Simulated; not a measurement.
A series in volume scale on MnRh

All results are calculated. Periodic Kohn-Sham DFT of a crystal at fixed atoms, scaled to volume_scale times the given cell; pressure positive in compression, energy less spherical unpolarised free atoms, largest_vzz the field gradient of largest size among the nuclei.

The cell before it is scaled or strained (space group Pm-3m, No. 221):
```
MnRh
1.0
      3.0440     0.0000     0.0000
      0.0000     3.0440     0.0000
      0.0000     0.0000     3.0440
Mn Rh
1 1
Direct
  0.00000 0.00000 0.00000
  0.50000 0.50000 0.50000
```

Settings of every row: method all-electron LAPW; functional PBE; relativity scalar; k mesh 12x12x12; filling fermi-dirac; smearing width 0.08 eV; basis error target 1 meV/atom; nucleus gaussian.

Atom:
| element | start moment (bohr magneton) |
| --- | --- |
| Mn | 4 |
| Rh | 0 |

Limits: with one magnetic atom in the cell only parallel moments are possible.

| row | volume scale | V (Å³/atom) | cell moment (bohr magneton) | pressure (GPa) | energy less free atoms (eV/atom) |
| --- | --- | --- | --- | --- | --- |
| 1 | 0.96 | 13.539 | 4.067 | 5.803 | -8.5016 |
| 2 | 0.98 | 13.821 | 4.082 | 1.677 | -8.5081 |
| 3 | 1 | 14.103 | ? | ? | ? |
| 4 | 1.02 | 14.385 | 4.108 | -5.25 | -8.5013 |
| 5 | 1.04 | 14.667 | 4.121 | -8.113 | -8.4895 |

Question: what cell moment and pressure should row 3 give?

Worked fit of cell moment. Take t = volume scale − 1. The shown rows have t = -0.04, -0.02, 0.02, 0.04. Their means are 1.7347e-18 and 4.0945 bohr magneton; the sums about the means are S_tt = 0.004 and S_ty = 0.00268, whose ratio is the slope. Least squares give cell moment = 4.0945 + 0.67 × t bohr magneton. The rows lie off it by -0.001, 0.001, 0.000, 0.000. The withheld row has t = 0, so the fit gives 4.0945 + 0.67 × (0) = 4.095 bohr magneton.

The calculation gave 4.095 bohr magneton. The fit meets it to the printed digit.

Worked fit of pressure. Take u = (V_r/V)^(2/3) − 1 with V_r = 14.103 Å³ an atom, which is twice the finite (Eulerian) strain; such expansions in the strain, on which the Birch-Murnaghan equation of state is built, carry the rest volume and the bulk modulus. The shown rows have u = 0.02758, 0.01356, -0.01311, -0.0258. Least squares give pressure = −1.9973 + 259.205 × u + 857.5 × u² GPa; a straight line predicts inner rows, each left out in turn, worse (root mean square 0.35 against 0.0046 GPa). The rows lie off it by -0.001, 0.002, -0.002, 0.001. The pressure vanishes at u = 0.0075, or V = 13.95 Å³ an atom, and there the bulk modulus at fixed shape and fractions is B = −V dP/dV = (2/3)(1 + u) dP/du = 183 GPa. The withheld row has u = 0, so the fit gives −1.9973 + 259.205 × (0) + 857.5 × (0)² = -1.997 GPa.

The calculation gave -1.997 GPa. The fit meets it to the printed digit.

The other values of row 3: energy less free atoms -8.5077 eV/atom.

Time and hardware: 5 timed runs behind this (inputs of 2 atoms) took 56 to 80 s of wall time each (median 66 s), on one thread (processor not recorded). The program was a development build.
